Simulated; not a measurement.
Geometry optimisation: input, command and trajectory.

```yaml
crystal:
  lattice:
    - [3.8729591551, 0.0, 0.0]
    - [0.0, 3.8729591551, 0.0]
    - [0.0, 0.0, 3.2111039707]
  atoms:
    - { symbol: Ca, position: [0.5, 0.5, 0.5] }
    - { symbol: Cu, position: [0.0, 0.0, 0.0] }
    - { symbol: O, position: [0.0, 0.5, 0.0] }
    - { symbol: O, position: [0.5, 0.0, 0.0] }
basis:
  ecutwfc: 420
kpoints:
  mp_grid: { grid: [12, 12, 14] }
hamiltonian:
  xc: lda
scf:
  occupations: { method: gaussian, width: 0.1 }
output:
  forces: true
  stress: true
  eigenvalues: true
relax:
  adjacent_minimum: "off"
  f_tol: 0.005
  max_steps: 50
  cell: { stress_tol: 0.05 }
```

```bash
dft run input.yaml --threads 1 --pin off --max-ram 2560MiB --backend cpu --events-out ev --progress --plain --runs-dir out
```

Computed with an electronic-structure code, DFT LDA, scalar-relativistic, plane waves, PAW.

Of 8 frames 8 are shown, positions in Å and forces in eV/Å; the SCF threshold varies from step to step. Steps run on the plane waves of an earlier cell, with a Pulay correction in the pressure. The basis is chosen afresh for the last frame, the zero of the energies, and at times for earlier ones too; energy and pressure step there, also at an unchanged geometry. Here that happened at step 6 (3 meV/atom, -0.5 GPa); the frames before carry an error of that size.

```xyz
4
Lattice="3.8730 0.0000 0.0000 0.0000 3.8730 0.0000 0.0000 0.0000 3.2111" Properties=species:S:1:pos:R:3:forces:R:3 pbc="T T T" step=1 free_energy_over_end_meV_per_atom=38.83 pressure_GPa=-11.49
Ca    1.9365    1.9365    1.6056    0.0000    0.0000    0.0000
Cu    0.0000    0.0000    0.0000    0.0000    0.0000    0.0000
O     0.0000    1.9365    0.0000    0.0000    0.0000    0.0000
O     1.9365    0.0000    0.0000    0.0000    0.0000    0.0000
4
Lattice="3.8177 0.0000 0.0000 0.0000 3.8177 0.0000 0.0000 0.0000 3.0549" Properties=species:S:1:pos:R:3:forces:R:3 pbc="T T T" step=2 free_energy_over_end_meV_per_atom=3.56 pressure_GPa=-2.94
Ca    1.9089    1.9089    1.5275    0.0000    0.0000    0.0000
Cu    0.0000    0.0000    0.0000    0.0000    0.0000    0.0000
O     0.0000    1.9089    0.0000    0.0000    0.0000    0.0000
O     1.9089    0.0000    0.0000    0.0000    0.0000    0.0000
4
Lattice="3.7480 0.0000 0.0000 0.0000 3.7480 0.0000 0.0000 0.0000 3.1347" Properties=species:S:1:pos:R:3:forces:R:3 pbc="T T T" step=3 free_energy_over_end_meV_per_atom=-1.55 pressure_GPa=1.69
Ca    1.8740    1.8740    1.5674    0.0000    0.0000    0.0000
Cu    0.0000    0.0000    0.0000    0.0000    0.0000    0.0000
O     0.0000    1.8740    0.0000    0.0000    0.0000    0.0000
O     1.8740    0.0000    0.0000    0.0000    0.0000    0.0000
4
Lattice="3.7730 0.0000 0.0000 0.0000 3.7730 0.0000 0.0000 0.0000 3.1081" Properties=species:S:1:pos:R:3:forces:R:3 pbc="T T T" step=4 free_energy_over_end_meV_per_atom=-3.09 pressure_GPa=-0.13
Ca    1.8865    1.8865    1.5540    0.0000    0.0000    0.0000
Cu    0.0000    0.0000    0.0000    0.0000    0.0000    0.0000
O     0.0000    1.8865    0.0000    0.0000    0.0000    0.0000
O     1.8865    0.0000    0.0000    0.0000    0.0000    0.0000
4
Lattice="3.7719 0.0000 0.0000 0.0000 3.7719 0.0000 0.0000 0.0000 3.1076" Properties=species:S:1:pos:R:3:forces:R:3 pbc="T T T" step=5 free_energy_over_end_meV_per_atom=-3.13 pressure_GPa=0.00
Ca    1.8860    1.8860    1.5538    0.0000    0.0000    0.0000
Cu    0.0000    0.0000    0.0000    0.0000    0.0000    0.0000
O     0.0000    1.8860    0.0000    0.0000    0.0000    0.0000
O     1.8860    0.0000    0.0000    0.0000    0.0000    0.0000
4
Lattice="3.7719 0.0000 0.0000 0.0000 3.7719 0.0000 0.0000 0.0000 3.1076" Properties=species:S:1:pos:R:3:forces:R:3 pbc="T T T" step=6 free_energy_over_end_meV_per_atom=0.06 pressure_GPa=-0.48
Ca    1.8860    1.8860    1.5538    0.0000    0.0000    0.0000
Cu    0.0000    0.0000    0.0000    0.0000    0.0000    0.0000
O     0.0000    1.8860    0.0000    0.0000    0.0000    0.0000
O     1.8860    0.0000    0.0000    0.0000    0.0000    0.0000
4
Lattice="3.7694 0.0000 0.0000 0.0000 3.7694 0.0000 0.0000 0.0000 3.1010" Properties=species:S:1:pos:R:3:forces:R:3 pbc="T T T" step=7 free_energy_over_end_meV_per_atom=-0.19 pressure_GPa=0.00
Ca    1.8847    1.8847    1.5505    0.0000    0.0000    0.0000
Cu    0.0000    0.0000    0.0000    0.0000    0.0000    0.0000
O     0.0000    1.8847    0.0000    0.0000    0.0000    0.0000
O     1.8847    0.0000    0.0000    0.0000    0.0000    0.0000
4
Lattice="3.7694 0.0000 0.0000 0.0000 3.7694 0.0000 0.0000 0.0000 3.1010" Properties=species:S:1:pos:R:3:forces:R:3 pbc="T T T" step=8 free_energy_over_end_meV_per_atom=0.00 pressure_GPa=-0.01
Ca    1.8847    1.8847    1.5505    0.0000    0.0000    0.0000
Cu    0.0000    0.0000    0.0000    0.0000    0.0000    0.0000
O     0.0000    1.8847    0.0000    0.0000    0.0000    0.0000
O     1.8847    0.0000    0.0000    0.0000    0.0000    0.0000
```

Spin polarisation was left out, and a magnetic state may lie lower.

The LDA cell relaxation behind this (4 atoms in its input) took 47 s (wall time) on one thread (processor not recorded). The program was a development build.
